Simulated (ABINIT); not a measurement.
Runs of ABINIT 10.8.3 (patched build) on Al2O3. The structure is hexagonal, space group P-6m2 (No. 187). Conventional cell: a = 2.884 Å, b = 2.884 Å, c = 9.337 Å, α = 90.00°, β = 90.00°, γ = 120.00°. Around Al (site symmetry 3m) lie 3 O at 1.80 Å. O (site symmetry 3m) is surrounded by 3 Al at 1.80 Å. O (site symmetry -6m2) is surrounded by 6 Al at 2.18 Å. Measurements of this composition are mostly on another form, of space group No. 167.

```csv
task,level,potentials or basis,cell,gap on the mesh (eV),pressure (GPa),largest force (eV/Å)
single point,PBE,JTH PAW PBE v2.0,as given,(a),0.3,0.07
band structure,LDA,JTH PAW LDA v2.0,as given,4.74,(c),(b)
single point,PBE,JTH PAW PBE v2.0,"atoms moved at random, drawn with an rms of 0.05 Å",4.58,1.1,1.24
band structure,PBEsol,JTH PAW PBE v2.0,as given,4.73,-2.1,0.17
```

Alike in all rows: no spin polarisation; k mesh 11 × 11 × 3; cutoff (eV) 626; smearing fermi-dirac 0.05 eV.

Problem. Estimate the missing entries.

Solution. (a) 4.76; (b) 0.57; (c) -7.3.

Caveats: an odd mesh through Γ misses points on the zone boundary, where band edges often lie (some runs); the PAW data sets were made with another functional, which shifts forces and pressure a little (some runs).

Wall times with 5 atoms in the input: LDA band structure, 3.8 min; PBEsol band structure, 4.6 min; PBE single point (2 runs), 99 s to 8.9 min each. They ran on one thread of Intel Xeon Platinum 8259CL (Skylake/Cascade Lake). Launch command: `abinit run.abi > log 2>&1`. This isn't a like-for-like benchmark. The hosts were shared with other jobs.
